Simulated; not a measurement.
## CsFe2As2 (I4/mmm)

Method: DFT PBE, scalar-relativistic, plane waves, PAW.

Settings: cutoff 420 eV, Γ-centred mesh 14×14×14 on the computed 5-atom cell, Gaussian smearing of 0.10 eV; collinear spin from starting moments 0 1.04 1.04 0 0 μB.

The structure is relaxed at this level of theory with its symmetry kept. Whether it is the stable form of this composition wasn't checked.

```cif
data_structure
_symmetry_space_group_name_H-M 'I4/mmm'
_symmetry_Int_Tables_number 139
_cell_length_a 3.7716
_cell_length_b 3.7716
_cell_length_c 15.5191
_cell_angle_alpha 90.000
_cell_angle_beta 90.000
_cell_angle_gamma 90.000
_cell_volume 220.76
loop_
_atom_site_label
_atom_site_type_symbol
_atom_site_symmetry_multiplicity
_atom_site_Wyckoff_symbol
_atom_site_fract_x
_atom_site_fract_y
_atom_site_fract_z
_atom_site_occupancy
Cs1 Cs 2 a 0.00000 0.00000 0.00000 1
Fe1 Fe 4 d 0.00000 0.50000 0.25000 1
As1 As 4 e 0.50000 0.50000 0.16033 1
```

| Quantity | Value |
| --- | --- |
| Space group | I4/mmm (No. 139) |
| Volume per atom | 22.08 Å³ |
| Formation energy from the elements' standard states (uncorrected) | -0.276 eV/atom |
| Kohn–Sham band gap | none (metal) |
| Density of states at the Fermi level | 4.66 states/eV per cell |
| Löwdin character within 0.5 eV of the Fermi level | Fe 3d 82 %, As 4p 12 %, unprojected 4 % |
| Bader charges (e) | Cs (1 in the cell) 0.69, Fe (2 in the cell) 0.26, As (2 in the cell) -0.60 |
| Total moment | 1.63 μB per cell |
| Site moments (μB; atoms counted from 1 over the whole cell) | Fe (atom 2) 0.94, Fe (atom 3) 0.94, As (atom 4) -0.07, As (atom 5) -0.07 |

Spin-orbit coupling is left out, which matters for the bands of heavy elements. Only parallel moments were tried here.

Only this magnetic start was tried.

Cost: 1 run of about 8.7 core-minutes, on Arm Neoverse V2 (shared hosts).